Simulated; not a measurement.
RbAu: the effect of functional

The system is RbAu.

```
Au Rb
1.0
     4.15193    0.00000    0.00000
     0.00000    4.15193    0.00000
     0.00000    0.00000    4.15193
Au Rb
1 1
Direct
  0.00000 0.00000 0.00000
  0.50000 0.50000 0.50000
```

The cell isn't the ideal one: volume scaled by 1.04.

Alike in all runs:

```yaml
Program: an electronic-structure code
Task: single point
Potentials_or_basis: built-in PAW
k_mesh: 7 × 7 × 7
Occupations: fermi-dirac, width 0.05 eV
Spin: no spin polarisation
```

```tsv
functional	cutoff	gap on the mesh (eV)	pressure (GPa)
LDA	420 eV (not typed: the program's choice for these potentials)	?	?
PBEsol	420 eV (not typed: the program's choice for these potentials)	1.07	-1.2
r2SCAN	500 eV (not typed: the program's choice for these potentials)	1.39	-0.6
```

Q: What does the run with functional LDA give?

A: gap on the mesh 1.06 eV; pressure -2.6 GPa.

Caveats: odd divisions of the mesh miss points on the zone boundary, where band edges often lie, so the gap on the mesh can be too wide; spin-orbit coupling is left out, which moves the levels of the heavy elements; the PAW data sets come from PBE, with cores solved anew for the run's functional, which leaves a small shift of forces and pressure.

A k mesh can miss the band edges.

Runs at the PBE level aren't shown here.

Wall time of the runs with 2 atoms in the input: LDA single point, 0.88 s; PBEsol single point, 1.3 s; r2SCAN single point, 2.6 s. They ran on 2 threads of Intel Xeon Platinum 8259CL (Skylake/Cascade Lake). The times give a sense of scale, and aren't a controlled comparison. The hosts were shared, and the program was a development build.
